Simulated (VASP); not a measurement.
# MoSe2 (P6_3/mmc) in VASP: settings compared, part 2 of 2

VASP 6.6.1. The steps go on from the part before.

**4. Relaxation of cell and atoms, LDA**

Contents of INCAR:

```
ALGO     = Normal         # electronic algorithm
EDIFF    = 1E-6           # SCF threshold, eV
EDIFFG   = -0.02          # ionic threshold
ENCUT    = 600            # plane-wave cutoff, eV
IBRION   = 2              # ionic algorithm
ISIF     = 3              # what is computed and relaxed
ISMEAR   = -1             # smearing method
LASPH    = True           # aspherical terms in the spheres
LCHARG   = False          # write CHGCAR
LREAL    = False          # projectors in reciprocal space
LWAVE    = False          # write WAVECAR
NELM     = 60             # most SCF steps
NSW      = 60             # ionic steps
PREC     = Accurate       # precision mode
SIGMA    = 0.05           # smearing width, eV
```

Contents of KPOINTS:

```
k-points
0
Gamma
  9 9 2
```

Contents of POSCAR:

```
MoSe2
1.0
    3.2880000000      0.0000000000      0.0000000000
   -1.6440000000      2.8474915276      0.0000000000
    0.0000000000      0.0000000000     12.9000000000
Mo Se
2 4
Direct
    0.6666666667      0.3333333333      0.7500000000
    0.3333333333      0.6666666667      0.2500000000
    0.6666666667      0.3333333333      0.3750000000
    0.3333333333      0.6666666667      0.8750000000
    0.6666666667      0.3333333333      0.1250000000
    0.3333333333      0.6666666667      0.6250000000
```

Potentials or basis: VASP PAW LDA potentials, release 64 (Mo_sv, Se).

Started as:

```sh
cat potpaw_LDA.64/Mo_sv/POTCAR potpaw_LDA.64/Se/POTCAR > POTCAR
mpirun -np 1 vasp_std > vasp.out
```

Hardware: 1 thread of AMD EPYC 9R45 (Zen 5), shared host.

The run converged. Its results:

* Free energy: -45.2705 eV
* Relaxed volume: 19.44 Å³/atom
* Relaxed cell: a = 3.254 Å, b = 3.254 Å, c = 12.724 Å, α = 90.00°, β = 90.00°, γ = 120.00°
* Space group after relaxing (to 0.05 Å): P6_3/mmc (No. 194)
* Energy gained by relaxing: 12.2 meV/atom
* Ionic steps: 16
* Pressure after relaxing: 0.0 GPa
* Largest force after relaxing: 0.006 eV/Å
* Band gap on the k mesh: 0.82 eV, indirect (least direct gap 1.51 eV)

Forces on the atoms (eV/Å):
```
Mo   0.000  0.000  0.000
Mo   0.000  0.000  0.000
Se   0.000  0.000  0.006
Se   0.000  0.000  0.006
Se   0.000  0.000 -0.006
Se   0.000  0.000 -0.006
```

Stress tensor (GPa, compression positive):
```
-0.11  0.00  0.00
 0.00 -0.11  0.00
 0.00  0.00  0.12
```

Step by step:
| step | energy change (eV) | largest force (eV/Å) | pressure (GPa) | volume (Å³) |
| --- | --- | --- | --- | --- |
| 1 | 0.0000 | 0.6608 | 1.14 | 120.78 |
| 2 | 0.0060 | 0.5839 | -4.63 | 123.26 |
| 3 | -0.0444 | 0.0274 | -1.78 | 121.97 |
| 4 | -0.0592 | 0.0712 | 0.45 | 119.05 |
| 5 | -0.0612 | 0.0595 | -0.14 | 119.79 |
| 6 | -0.0628 | 0.0903 | 0.04 | 119.48 |
| 7 | -0.0652 | 0.1854 | 0.58 | 118.55 |
| 8 | -0.0656 | 0.1786 | 0.55 | 118.52 |
| 9 | -0.0670 | 0.1593 | 0.42 | 118.44 |
| 10 | -0.0691 | 0.1218 | 0.17 | 118.28 |
| 11 | -0.0712 | 0.0472 | -0.32 | 117.96 |
| 12 | -0.0713 | 0.0314 | -0.43 | 117.89 |
| 13 | -0.0720 | 0.0260 | -0.34 | 117.62 |
| 14 | -0.0729 | 0.0160 | -0.19 | 117.15 |
| 15 | -0.0731 | 0.0043 | 0.15 | 116.20 |
| 16 | -0.0733 | 0.0065 | -0.03 | 116.66 |

Final structure:
```cif
data_structure
_symmetry_space_group_name_H-M 'P 1'
_symmetry_Int_Tables_number 1
_cell_length_a 3.2538
_cell_length_b 3.2538
_cell_length_c 12.7236
_cell_angle_alpha 90.000
_cell_angle_beta 90.000
_cell_angle_gamma 120.000
_cell_volume 116.66
loop_
_atom_site_label
_atom_site_type_symbol
_atom_site_fract_x
_atom_site_fract_y
_atom_site_fract_z
_atom_site_occupancy
Mo1 Mo 0.66667 0.33333 0.75000 1
Mo2 Mo 0.33333 0.66667 0.25000 1
Se1 Se 0.66667 0.33333 0.38040 1
Se2 Se 0.33333 0.66667 0.88040 1
Se3 Se 0.66667 0.33333 0.11960 1
Se4 Se 0.33333 0.66667 0.61960 1
```

Levels at points of the mesh, in eV from the valence-band top:
| k point | band 23 | band 24 | band 25 | band 26 | band 27 | band 28 | band 29 | band 30 |
| --- | --- | --- | --- | --- | --- | --- | --- | --- |
| (0.00, 0.00, 0.00) | -1.54 | -1.27 | -0.73 | 0.00 | 2.52 | 2.52 | 2.60 | 2.60 |
| (0.00, 0.00, 0.50) | -1.57 | -1.57 | -0.18 | -0.18 | 2.54 | 2.54 | 2.54 | 2.54 |

Caveat: an odd mesh through Γ misses points on the zone boundary, where band edges often lie. A hybrid or GW would open this gap; LDA tends to underestimate it.

**5. Relaxation of cell and atoms, PBEsol**

Contents of INCAR:

```
SYSTEM = MoSe2
  PREC = Accurate
  ENCUT = 600
  EDIFF = 1E-6
  ISMEAR = -1
  SIGMA = 0.05
  LREAL = .False.
  LASPH = .True.
  NELM = 60
  ALGO = Normal
  ISIF = 3
  LWAVE = .False.
  LCHARG = .False.
  GGA = PS
  IBRION = 2
  NSW = 40
  EDIFFG = -0.005
```

Contents of KPOINTS:

```
Automatic mesh
0
Gamma
  9 9 2
  0 0 0
```

POSCAR is that of step 4.

Potentials or basis: VASP PAW PBE potentials, release 64 (Mo_sv, Se).

Started as:

```sh
cat potpaw_PBE.64/Mo_sv/POTCAR potpaw_PBE.64/Se/POTCAR > POTCAR
mpirun -np 1 vasp_std > vasp.out
```

Results (log left out):

```yaml
Free_energy: -43.2632 eV
Relaxed_volume: 20.31 Å³/atom
Relaxed_cell: a = 3.272 Å, b = 3.272 Å, c = 13.144 Å, α = 90.00°, β = 90.00°, γ = 120.00°
Space_group_after_relaxing_to_0.05_Å: P6_3/mmc (No. 194)
Energy_gained_by_relaxing: 14.0 meV/atom
Ionic_steps: 14
Pressure_after_relaxing: 0.0 GPa
Band_gap_on_the_k_mesh: 0.99 eV, indirect (least direct gap 1.49 eV)
```

Forces in eV/Å, atoms in the order of the input:
```
Mo   0.000  0.000  0.000
Mo   0.000  0.000  0.000
Se   0.000  0.000  0.002
Se   0.000  0.000  0.002
Se   0.000  0.000 -0.002
Se   0.000  0.000 -0.002
```

Step by step:
```csv
step,energy change (eV),largest force (eV/Å),pressure (GPa),volume (Å³)
1,0.0000,0.8474,3.53,120.78
2,0.1461,1.1548,-7.71,128.65
3,-0.0719,0.0364,-1.08,123.56
4,-0.0720,0.0584,-0.97,123.48
5,-0.0842,0.0051,-0.04,122.03
6,-0.0842,0.0042,-0.03,122.00
7,-0.0842,0.0096,0.01,121.97
8,-0.0842,0.0140,0.04,121.94
9,-0.0842,0.0141,0.02,121.93
10,-0.0842,0.0145,0.04,121.92
11,-0.0842,0.0154,0.04,121.89
12,-0.0842,0.0171,0.05,121.83
13,-0.0842,0.0087,-0.01,121.84
14,-0.0843,0.0023,0.00,121.85
```

Final structure:
```
Mo Se
1.0
     3.27183    0.00000    0.00000
    -1.63592    2.83349    0.00000
     0.00000    0.00000   13.14403
Mo Se
2 4
Direct
  0.66667 0.33333 0.75000
  0.33333 0.66667 0.25000
  0.66667 0.33333 0.37676
  0.33333 0.66667 0.87676
  0.66667 0.33333 0.12324
  0.33333 0.66667 0.62324
```

Levels at points of the mesh, in eV from the valence-band top:
| k point | band 23 | band 24 | band 25 | band 26 | band 27 | band 28 | band 29 | band 30 |
| --- | --- | --- | --- | --- | --- | --- | --- | --- |
| (0.00, 0.00, 0.00) | -1.40 | -1.08 | -0.90 | 0.00 | 2.64 | 2.64 | 2.69 | 2.69 |
| (0.00, 0.00, 0.50) | -1.42 | -1.42 | -0.20 | -0.20 | 2.65 | 2.65 | 2.65 | 2.65 |

Caveat: the PAW data sets were made with another functional, which shifts forces and pressure a little; an odd mesh through Γ misses points on the zone boundary, where band edges often lie; this functional lacks dispersion, which binds the layers, so the pressure and a relaxed spacing across them are unreliable.

**6. The runs side by side**

```csv
task,level,potentials or basis,cell,cutoff (eV),smearing,gap on the mesh (eV),pressure (GPa),relaxed volume (Å³/atom),largest force (eV/Å)
single point,PBE,"VASP PAW PBE potentials, release 64 (Mo_sv, Se)",as given,520,gaussian 0.011 eV,0.88,8.3,-,1.15
relaxation of cell and atoms,PBE,"VASP PAW PBE potentials, release 64 (Mo_sv, Se)",relaxed,600,fermi-dirac 0.05 eV,1.37,0.0,23.10,0.02
relaxation of cell and atoms,LDA,"VASP PAW LDA potentials, release 64 (Mo_sv, Se)",relaxed,600,fermi-dirac 0.05 eV,0.82,0.0,19.44,0.01
relaxation of cell and atoms,PBEsol,"VASP PAW PBE potentials, release 64 (Mo_sv, Se)",relaxed,600,fermi-dirac 0.05 eV,0.99,0.0,20.31,-
```

Alike in all rows: no spin polarisation; k mesh 9 × 9 × 2.

Caveats: an odd mesh through Γ misses points on the zone boundary, where band edges often lie; this functional lacks dispersion, which binds the layers, so the pressure and a relaxed spacing across them are unreliable (some runs); the cell's inner coordinates are idealised or old, which leaves forces on the atoms (some runs); the volume moved by +15 % from the deposited cell, more than functionals usually miss (some runs); the PAW data sets were made with another functional, which shifts forces and pressure a little (some runs).

Total energies depend on the potentials used, so only differences within one code and one set of settings carry meaning.
